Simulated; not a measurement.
Bulk crystal (AlGaP2) after relaxation:

```yaml
crystal:
  lattice:
    - [3.85908, 0.00000, 0.00000]
    - [0.00000, 3.85908, 0.00000]
    - [0.00000, 0.00000, 5.45235]
  atoms:
    - { symbol: Al, position: [0.50000, 0.50000, 0.50000] }
    - { symbol: Ga, position: [0.00000, 0.00000, 0.00000] }
    - { symbol: P, position: [0.00000, 0.50000, 0.24968] }
    - { symbol: P, position: [0.50000, 0.00000, 0.75032] }
```

Miller indices refer to the conventional cell of P-4m2 (No. 115), a = 3.859 Å, b = 3.859 Å, c = 5.452 Å, α = 90.00°, β = 90.00°, γ = 90.00°. The bulk's gap is 1.46 eV.

The (100) slab of 6 planes, 9.6 Å thick with 15 Å of vacuum as cut; outer planes GaP (top) and AlP (bottom).

Method: DFT PBEsol, scalar-relativistic, plane waves, PAW. Cutoff 420 eV; k points 7×5×1 on the computed 12-atom cell (Γ-centred); Gaussian smearing, width 0.05 eV; no spin polarisation. The cell repeats along c with a dipole correction in the vacuum.

Results for the relaxed slab:

```json
{
 "Surface energy (mean of both faces)": "0.94 J/m²",
 "Gap of the slab on the mesh": "1.10 eV",
 "Bulk valence band top under the vacuum level": "5.51 eV (top), 5.39 eV (bottom)",
 "Bulk conduction band bottom under the vacuum level": "4.05 eV (top), 3.93 eV (bottom)",
 "Dipole of the slab along +c, per cell": "-0.01 e·Å"
}
```

Relaxation lowers the energy by 0.526 J/m² a face; the largest move is 0.548 Å.

| plane (bottom to top) | atoms | spacing to next, bulk (Å) | relaxed (Å) | change (%) | rumpling (Å) |
| --- | --- | --- | --- | --- | --- |
| 1 | AlP | 1.930 | 1.778 | -7.8 | 0.645 |
| 2 | GaP | 1.930 | 1.964 | +1.8 | 0.108 |
| 3 | AlP | 1.930 | 1.930 | 0.0 | 0.074 |
| 4 | GaP | 1.930 | 1.961 | +1.6 | 0.078 |
| 5 | AlP | 1.930 | 1.767 | -8.4 | 0.129 |
| 6 | GaP |  |  |  | 0.662 |

An odd mesh misses points on the zone edge, so a gap read on it can be too wide.

Wall times, where recorded: PBEsol cell relaxation (4 atoms), 46 s on one thread of Arm Neoverse V2; PBEsol single point (12 atoms), 99 s on one thread of Intel Xeon at 2.5 GHz (Skylake/Cascade Lake); PBEsol relaxation (12 atoms), 9.6 min on one thread of Intel Xeon at 2.5 GHz (Skylake/Cascade Lake). Launch command: `dft run input.yaml --threads 1 --pin off --max-ram 2560MiB --backend cpu --events-out ev --progress --plain --runs-dir out`. Each time covers all that its run computed. The hosts were shared, so the times are rough. The program was a development build.
